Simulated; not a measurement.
Computed with DFT PBE, scalar-relativistic, plane waves, PAW.

Levels along Γ–X–M–Γ–R–X | R–M–X1, in eV from the Fermi level, sorted by energy at each point. Points in fractions of the primitive reciprocal vectors: Γ (0.000 0.000 0.000), X (0.000 0.500 0.000), M (0.500 0.500 0.000), R (0.500 0.500 0.500), X1 (0.500 0.000 0.000).
```
point  k (1/Å, with 2π)  band 39  band 40  band 41  band 42  band 43  band 44  band 45
    Γ             0.000    -1.50    -1.50    -0.42    -0.42    -0.42     3.82     3.82
    -             0.091    -1.52    -1.34    -0.52    -0.43    -0.05     3.43     3.52
    -             0.183    -1.54    -1.34    -0.52    -0.46     0.56     3.02     3.07
    -             0.275    -1.53    -1.43    -0.51    -0.49     1.18     2.60     2.68
    -             0.366    -1.55    -1.48    -0.57    -0.46     1.44     2.14     2.39
    -             0.458    -1.67    -1.42    -0.62    -0.43     1.33     1.74     2.17
    -             0.549    -1.63    -1.41    -0.61    -0.46     1.21     1.43     2.04
    X             0.640    -1.50    -1.50    -0.54    -0.54     1.24     1.24     2.02
    -             0.732    -1.50    -1.50    -0.56    -0.56     1.25     1.25     2.18
    -             0.823    -1.57    -1.57    -0.54    -0.54     1.25     1.25     2.61
    -             0.915    -1.73    -1.73    -0.41    -0.41     1.23     1.23     3.13
    -             1.006    -1.91    -1.91    -0.19    -0.19     1.17     1.17     3.34
    -             1.098    -2.08    -2.08     0.06     0.06     1.08     1.08     3.11
    -             1.189    -2.22    -2.22     0.29     0.29     0.97     0.97     2.90
    M             1.281    -2.28    -2.28     0.41     0.41     0.90     0.90     2.82
    -             1.410    -2.26    -2.10    -0.01     0.21     1.01     1.29     2.83
    -             1.540    -2.21    -1.66    -0.56    -0.12     1.21     1.78     2.90
    -             1.669    -2.08    -1.04    -0.99    -0.38     1.40     2.19     2.99
    -             1.798    -1.99    -1.32    -0.52    -0.20     1.26     2.51     2.66
    -             1.928    -1.81    -1.38    -0.54     0.12     0.67     2.44     2.88
    -             2.057    -1.58    -1.34    -0.52    -0.25     0.04     3.10     3.41
    Γ             2.187    -1.50    -1.50    -0.42    -0.42    -0.42     3.82     3.82
    -             2.345    -1.61    -1.44    -0.32    -0.23     0.11     2.94     3.23
    -             2.504    -1.83    -1.81     0.02     0.16     0.64     2.23     2.56
    -             2.662    -2.08    -2.01    -0.21    -0.16     0.60     2.37     2.49
    -             2.821    -2.33    -1.91    -0.98    -0.58     0.14     1.71     3.20
    -             2.979    -2.45    -2.11    -1.30    -0.91    -0.33     0.48     4.28
    -             3.138    -2.51    -2.39    -1.22    -1.07    -0.72    -0.50     5.47
    R             3.296    -2.49    -2.49    -1.02    -1.02    -1.02    -1.02     6.58
    -             3.425    -2.45    -2.45    -1.14    -1.14    -0.70    -0.70     5.82
    -             3.555    -2.33    -2.33    -1.16    -1.16    -0.17    -0.17     4.93
    -             3.684    -2.10    -2.10    -1.15    -1.15     0.56     0.56     4.05
    -             3.813    -1.79    -1.79    -1.12    -1.12     1.39     1.39     3.24
    -             3.943    -1.51    -1.51    -1.03    -1.03     1.82     1.82     2.61
    -             4.072    -1.47    -1.47    -0.73    -0.73     1.48     1.48     2.18
    X             4.202    -1.50    -1.50    -0.54    -0.54     1.24     1.24     2.02
    R             4.202    -2.49    -2.49    -1.02    -1.02    -1.02    -1.02     6.58
    -             4.293    -2.48    -2.48    -1.10    -1.10    -0.83    -0.83     6.07
    -             4.385    -2.50    -2.50    -1.07    -1.07    -0.57    -0.57     5.42
    -             4.476    -2.44    -2.44    -0.89    -0.89    -0.26    -0.26     4.75
    -             4.568    -2.38    -2.38    -0.59    -0.59     0.09     0.09     4.08
    -             4.659    -2.33    -2.33    -0.18    -0.18     0.44     0.44     3.48
    -             4.751    -2.29    -2.29     0.22     0.22     0.76     0.76     3.01
    M             4.842    -2.28    -2.28     0.41     0.41     0.90     0.90     2.82
    -             4.934    -2.23    -2.23     0.16     0.16     1.13     1.13     2.88
    -             5.025    -2.08    -2.08    -0.23    -0.23     1.44     1.44     3.06
    -             5.117    -1.85    -1.85    -0.59    -0.59     1.67     1.67     3.30
    -             5.208    -1.57    -1.57    -0.89    -0.89     1.80     1.80     2.87
    -             5.300    -1.39    -1.39    -0.96    -0.96     1.80     1.80     2.25
    -             5.391    -1.45    -1.45    -0.70    -0.70     1.47     1.47     2.03
   X1             5.483    -1.50    -1.50    -0.54    -0.54     1.24     1.24     2.02
```

The cell has space group P2_13, 8 atoms and 84 electrons in the valence of the PAW potentials, and holds 2 elements, among them Pd; it is relaxed at this level.

Cutoff 420 eV, k mesh 8×8×8. No spin polarisation.

Which material gives these bands?

AlPd, conventional cell a = 4.905 Å (cubic). Other compounds weren't ruled out.

It was relaxed from a Materials Project cell.

Wall-clock times with 8 atoms in the input, where recorded: PBE cell relaxation, 50 s; PBE single point, 1.8 min. They ran on one thread of Intel Xeon 6975P-C (Granite Rapids). Launch command: `dft run input.yaml --threads 1 --pin off --max-ram 2560MiB --backend cpu --events-out ev --progress --plain --runs-dir out`. This isn't a like-for-like benchmark. The hosts were shared, so the times are rough. The program was a development build.
